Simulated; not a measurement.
Structure: Rb2CdI4 (P2_1/m) from a database of computed structures, at its r2SCAN minimum. It is monoclinic, P2_1/m (No. 11); a = 8.264 Å, b = 8.365 Å, c = 10.109 Å, β = 108.2° in the conventional setting, 47.41 Å³ an atom. Around Rb lie 8 I at 3.68–4.45 Å; around Rb lie 8 I at 3.73–4.38 Å; around Cd lie 4 I at 2.79–2.81 Å; around I lie 1 Cd at 2.79 Å and 4 Rb at 3.72–4.45 Å; around I lie 1 Cd at 2.81 Å and 4 Rb at 3.74–3.80 Å; around I lie 1 Cd at 2.79 Å and 4 Rb at 3.68–4.38 Å.

```cif
data_structure
_symmetry_space_group_name_H-M 'P2_1/m'
_symmetry_Int_Tables_number 11
_cell_length_a 8.2635
_cell_length_b 8.3653
_cell_length_c 10.1090
_cell_angle_alpha 90.000
_cell_angle_beta 108.234
_cell_angle_gamma 90.000
_cell_volume 663.71
loop_
_atom_site_label
_atom_site_type_symbol
_atom_site_symmetry_multiplicity
_atom_site_Wyckoff_symbol
_atom_site_fract_x
_atom_site_fract_y
_atom_site_fract_z
_atom_site_occupancy
Rb1 Rb 2 e 0.22126 0.25000 0.55545 1
Rb2 Rb 2 e 0.25481 0.25000 0.06455 1
Cd1 Cd 2 e 0.77486 0.25000 0.69840 1
I1 I 2 e 0.58781 0.25000 0.41531 1
I2 I 4 f 0.99487 0.00767 0.24068 1
I3 I 2 e 0.58195 0.25000 0.88104 1
```

The questions ask for values computed with an electronic-structure code on this geometry. Calculated for a static, non-magnetic cell.

Question: What gap does PBE give, and where are the band edges?

Answer: PBE gives a direct gap of 2.85 eV at Γ.

Question: What does PBE+SOC give for the gap (4×4×4 mesh)?

Answer: With PBE+SOC the gap is 2.62 eV and direct, at Γ. The gap differs by -0.23 eV from PBE's.

Question: How does the gap change from PBE to HSE06 (2×2×2)?

Answer: With HSE06 the gap is 3.86 eV and direct, at Γ. The gap differs by +1.01 eV from PBE's.

Question: What does PBE0 give for the gap (2×2×2 mesh)?

Answer: With PBE0 the gap is 4.55 eV and direct, at Γ. The gap differs by +1.70 eV from PBE's.

Question: How strongly does the crystal screen a field with clamped ions (r2SCAN)?

Answer: The electronic dielectric tensor ε∞ is 3.04, 3.09 and 3.06 along x, y and z. Born charges, averaged over directions: Rb +1.18 to +1.29, Cd +1.87, I -1.11 to -1.06 e. The program notes that the ground state's band table doesn't vouch for all the bands that the response reads.

Only the levels marked +SOC include spin-orbit coupling.

The meshes of the hybrids are coarse, so their gaps aren't converged to the digits shown.

Time and hardware: 7 timed runs behind this (inputs of 14 atoms) needed 9.7 s to 5.3 min of wall time each (median 31 s), on one NVIDIA H100 GPU, with 2 threads of AMD EPYC 7R13 (Zen 3). Of these: PBE band structure, 9.7 s; r2SCAN relaxation, 30 s; PBE relaxation, 31 s; PBE0 single point, 2.3 min; HSE06 single point, 2.3 min. Each time covers all that its run computed. The hosts were shared, so the times are rough. The program was a development build.
